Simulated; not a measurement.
input.yaml for SnAs

```yaml
crystal:
  lattice:
    - [0.0, 2.8405, 2.8405]
    - [2.8405, 0.0, 2.8405]
    - [2.8405, 2.8405, 0.0]
  atoms:
    - { symbol: Sn, position: [0.0, 0.0, 0.0] }
    - { symbol: As, position: [0.5, 0.5, 0.5] }
basis:
  ecutwfc: 420
kpoints:
  mp_grid: { grid: [4, 4, 4] }
hamiltonian:
  xc: pbe
scf:
  occupations: { method: gaussian, width: 0.1 }
  mixing: { algorithm: msr1, beta: 0.033, preconditioner: none }
  initial_density: { chi_scale: 0, normalization: atom }
  max_iter: 300
output:
  forces: true
  stress: true
  eigenvalues: true
magnetization:
  spin_polarized: true
  initial_magnetization: 2.0
```

Command:

```bash
dft run input.yaml --threads 1 --pin off --max-ram 1331MiB --backend cpu --events-out ev --progress --plain --runs-dir out
```

Output, shortened (HF is the Harris–Foulkes energy, dr2 the density residual in eV):

```text
Pseudopotential: Sn, paw, valence charge 14, recommended cutoff 420 eV (normal)
Pseudopotential: As, paw, valence charge 15, recommended cutoff 420 eV (normal)
Crystal: 2 atoms, lattice volume = 45.837 Å³
Basis set: ecut = 420 eV, 893 PW (Γ), exchange–correlation on 54×54×54 points (8 copies of the dense FFT grid, shifted against one another)
Bands: 20, of which v1, the nominal top of the filled ones, is band 15 counted from 1 (14 counted from 0)
Symmetry: 48 space group operations
Space group: Fm-3m (ITA 225), of the structure as read, at distance tolerance 3.6e-5 Å
k-points: 8 of 64
Initial density: superposition of atomic densities
Starting moments: Σ|m| = 2 μB on 2 of 2 sites
SCF iter   1: HF=-10877.995585 eV  Δρ=6.61e-2 (↑6.61e-2 ↓6.42e-2) dr2=1.11e-1  dr2_m=1.76e0  M=2.000 μB ∫|m|=2.007 μB
SCF iter   2: HF=-10879.204211 eV  Δρ=2.79e-2 (↑2.52e-2 ↓2.79e-2) dr2=4.04e-1  dr2_m=2.39e-1  M=0.063 μB ∫|m|=0.112 μB
SCF iter   3: HF=-10879.272514 eV  Δρ=2.68e-2 (↑2.43e-2 ↓2.68e-2) dr2=3.55e-1  dr2_m=2.23e-1  M=0.063 μB ∫|m|=0.110 μB
SCF iter   4: HF=-10879.276727 eV  Δρ=2.33e-2 (↑2.33e-2 ↓2.18e-2) dr2=3.16e-2  dr2_m=2.02e-1  M=0.073 μB ∫|m|=0.114 μB
   ...
SCF iter  22: F=-10880.449292 eV  HF=-10880.449292 eV  Δρ=6.61e-6 (↑5.60e-6 ↓6.61e-6) dr2=8.51e-9  dr2_m=1.39e-8  M=0.000 μB ∫|m|=0.000 μB
SCF iter  23: F=-10880.449292 eV  HF=-10880.449292 eV  Δρ=7.24e-7 (↑4.73e-7 ↓7.24e-7) dr2=6.53e-11  dr2_m=1.39e-10  M=0.000 μB ∫|m|=0.000 μB
SCF iter  24: F=-10880.449292 eV  HF=-10880.449292 eV  Δρ=1.45e-7 (↑1.45e-7 ↓1.44e-7) dr2=1.10e-12  dr2_m=8.35e-12  M=-0.000 μB ∫|m|=0.000 μB
SCF 1 converged in 24 iterations: F = -10880.449292 eV  dr2 = 1.10e-12
WARN: the starting moments were not kept: the SCF closed with an absolute magnetisation of 2.7e-6 μB, where they sum to 2 μB in size (2 sites). That is at most 0.1 of that sum. Measured as dr2_m measures the in/out step, that magnetisation stands 6.1e-13 eV from none, at or under the dr2_threshold of 1.0e-7 eV: it is no larger than a step whose dr2_m would equal this threshold. The system may hold no moment …
SCF converged after 24 iterations
Magnetization: -0.0000 μB (14.5000 up, 14.5000 down)
Absolute magnetization: 0.0000 μB (∫|ρ↑−ρ↓|, with the PAW one-centre terms)
Per-site moments (μB) at R_I (Å): [(1.7722e-7, 1.17170625), (-4.7800e-7, 1.17170625)]
Free energy (F): -10880.449292 eV
E sigma→0 (E₀):  -10880.446483 eV
Entropy (-TS):   -0.005618 eV (-2.809 meV/atom)
Fermi energy:    10.880231 eV
--- Forces (eV/Å), atoms counted from 1 ---
  atom   1  Sn    -0.00000000     0.00000000     0.00000000
  atom   2  As     0.00000000    -0.00000000    -0.00000000
--- Stress (GPa, compression-positive) ---
        4.308872      -0.000000      -0.000000
        0.000000       4.308872      -0.000000
       -0.000000       0.000000       4.308872
  P = ⅓ Tr σ = 4.3089 GPa (43.089 kbar)
```

These settings were drawn at random to show what each does; none of the numbers is a converged property of the crystal. The starting moments weren't kept.

Of two timed runs behind this (PBE single point; inputs of 2 atoms), the shorter took 2.9 s of wall time and the longer 5.7 s, on one thread (processor not recorded). The program was a development build.
